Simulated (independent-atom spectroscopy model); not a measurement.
Simulated for a thin foil from relativistic binary-encounter-Bethe cross sections with tabulated yields, Coster-Kronig feeding and branching; no absorption or detector response. Only a fixed set of main lines is modelled (Kα, Kβ; from Sc Lℓ, Lη, Lα, Lβ1-4,6,15, Lγ1-3; from Gd Mα and Mβ, which are rough), and Siegbahn partners within 80 eV are merged at their weighted mean. Lines under 0.5 % are left out. Conditions: 200 keV beam, spectrum up to 20 keV.

Question: Which composition gives this spectrum?

```
energy (keV)  relative intensity
       1.902                 3.8
       1.996                 1.1
       2.010                82.5
       2.136                 3.7
       2.166               100.0
       2.257                35.9
       2.312                0.64
       2.329                 8.1
       2.367                 2.4
       2.462                0.89
       2.664                 1.2
      16.521                16.1
      16.615                30.8
      18.617                 7.8
      18.952                 1.1
```

In this model the signal per atom, relative to the largest, is 1.00 for the peak at 2.166, 0.825 for the peak at 2.010.

A. NbP
B. Nb₂P₅
C. Nb₃P
D. Nb₇P₄

Answer: A. Assignments: 1.902 Nb Lℓ, 1.996 Nb Lη, 2.010 P Kα1,2, 2.136 P Kβ1,3, 2.166 Nb Lα1,2, 2.257 Nb Lβ1, 2.312 Nb Lβ6, 2.329 Nb Lβ3,4, 2.367 Nb Lβ2,15, 2.462 Nb Lγ1, 2.664 Nb Lγ2,3, 16.521 Nb Kα2, 16.615 Nb Kα1, 18.617 Nb Kβ1,3, 18.952 Nb Kβ2. Intensity over signal per atom gives Nb 100.0/1.00 ≈ 100, P 82.5/0.825 ≈ 100, in the ratio 1 : 1.
